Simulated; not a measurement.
## Ge-73 NMR of the central transition in Na₂In₂GeSe₆

Cell: a measured structure from the Crystallography Open Database (COD), its atoms then relaxed with PBE in this cell.

Space group Cc (No. 9); a = 12.7070, b = 8.1157, c = 12.7600 Å, β = 108.70°.

| site | Wyckoff | site symmetry | x | y | z |
| --- | --- | --- | --- | --- | --- |
| Na1 | 4a | 1 | 0.2593 | 0.0770 | 0.4952 |
| Na3 | 4a | 1 | 0.5436 | 0.1924 | 0.3238 |
| In5 | 4a | 1 | 0.9125 | 0.0656 | 0.4869 |
| In7 | 4a | 1 | 0.7256 | 0.0799 | 0.6820 |
| Ge | 4a | 1 | 0.4713 | 0.2718 | 0.7402 |
| Se11 | 4a | 1 | 0.0545 | 0.0036 | 0.6859 |
| Se13 | 4a | 1 | 0.5508 | 0.7645 | 0.4335 |
| Se15 | 4a | 1 | 0.3492 | 0.2977 | 0.3697 |
| Se17 | 4a | 1 | 0.7432 | 0.2260 | 0.5083 |
| Se19 | 4a | 1 | 0.5099 | 0.0382 | 0.6449 |
| Se21 | 4a | 1 | 0.2751 | 0.2634 | 0.6978 |

One atom of each set is listed; the run and its k-mesh use a cell of 22 atoms with edges of 7.54, 7.54, 12.76 Å.

Computed with an electronic-structure code: DFT, PBE, plane waves and PAW, scalar-relativistic, 420 eV cutoff, Γ-centred 4×4×3 k-points, Fermi–Dirac smearing 0.02 eV.

Ge-73 has I = 9/2 and Q = -196.0 mb (Pyykkö 2018); at 7.05 T its Larmor frequency is ν₀ = 10.5 MHz. Only the quadrupole interaction is simulated: positions count from each site's isotropic chemical shift, and shift anisotropy, dipolar and J coupling are left out.

Q: Simulate the second-order pattern (static powder, Gaussian broadening 0.9 kHz) of site Ge (4 Se at 2.37–2.39 Å).

A: The calculation gives C_Q = -5.74 MHz and η = 0.70, so ν_Q = 0.239 MHz and the centre of gravity lies at -483 ppm (-5.08 kHz).

| offset (kHz) | height |
| --- | --- |
| -27.19 | 0 |
| -26.11 | 0 |
| -25.03 | 10 |
| -23.95 | 31 |
| -22.88 | 34 |
| -21.80 | 35 |
| -20.72 | 36 |
| -19.64 | 37 |
| -18.56 | 38 |
| -17.48 | 39 |
| -16.40 | 41 |
| -15.32 | 42 |
| -14.24 | 44 |
| -13.16 | 46 |
| -12.08 | 48 |
| -11.01 | 51 |
| -9.93 | 54 |
| -8.85 | 58 |
| -7.77 | 62 |
| -6.69 | 69 |
| -5.61 | 79 |
| -4.53 | 100 |
| -3.45 | 91 |
| -2.37 | 80 |
| -1.29 | 77 |
| -0.21 | 77 |
| 0.86 | 79 |
| 1.94 | 76 |
| 3.02 | 91 |
| 4.10 | 96 |
| 5.18 | 53 |
| 6.26 | 40 |
| 7.34 | 37 |
| 8.42 | 34 |
| 9.50 | 32 |
| 10.58 | 31 |
| 11.66 | 28 |
| 12.74 | 8 |
| 13.81 | 0 |
| 14.89 | 0 |

Time and hardware: the run behind this (22 atoms in its input) took 6 min (wall time) on 4 threads of AMD EPYC 7R43 (Zen 3), with a peak memory of 3.8 GiB. The command was `dft run input.yaml --threads 4 --pin off --max-ram 8192MiB --backend cpu --events-out ev --progress --plain --runs-dir out`. The host was shared with other jobs. The program was a development build.
